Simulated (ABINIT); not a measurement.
The system is ScAs.

```
As Sc
1.0
     0.00000    2.73200    2.73200
     2.73200    0.00000    2.73200
     2.73200    2.73200    0.00000
As Sc
1 1
Direct
  0.50000 0.50000 0.50000
  0.00000 0.00000 0.00000
```

Base run:

```yaml
Program: ABINIT 10.8.3 (patched build)
Functional: PBEsol
Potentials_or_basis: JTH PAW PBE v2.0
Cutoff: 408 eV
k_mesh: 8 × 8 × 8
Occupations: fermi-dirac, width 0.05 eV
Spin: spin-orbit coupling, no magnetisation
```

Its results: band gap on the k mesh none (metal or under the smearing width); pressure -2.5 GPa.

**Question.** The run is repeated on the same cell with these changes: functional from PBEsol to LDA; potentials or basis from JTH PAW PBE v2.0 to JTH PAW LDA v2.0 sp; valence electrons from 26 to 16. What comes out?

**Answer.** Band gap on the k mesh none (metal or under the smearing width); pressure -5.2 GPa.

Caveats: the PAW data sets were made with another functional, which shifts forces and pressure a little (some runs); this set keeps more shells in the core, which shifts pressures and gaps (some runs).

Wall time of the runs with 2 atoms in the input: LDA band structure with spin-orbit coupling, 3.6 min; PBEsol band structure with spin-orbit coupling, 5.3 min. They ran on one thread of Arm Neoverse V1. Launch command: `abinit run.abi > log 2>&1`. This isn't a like-for-like benchmark. The hosts were shared, so the times are rough.
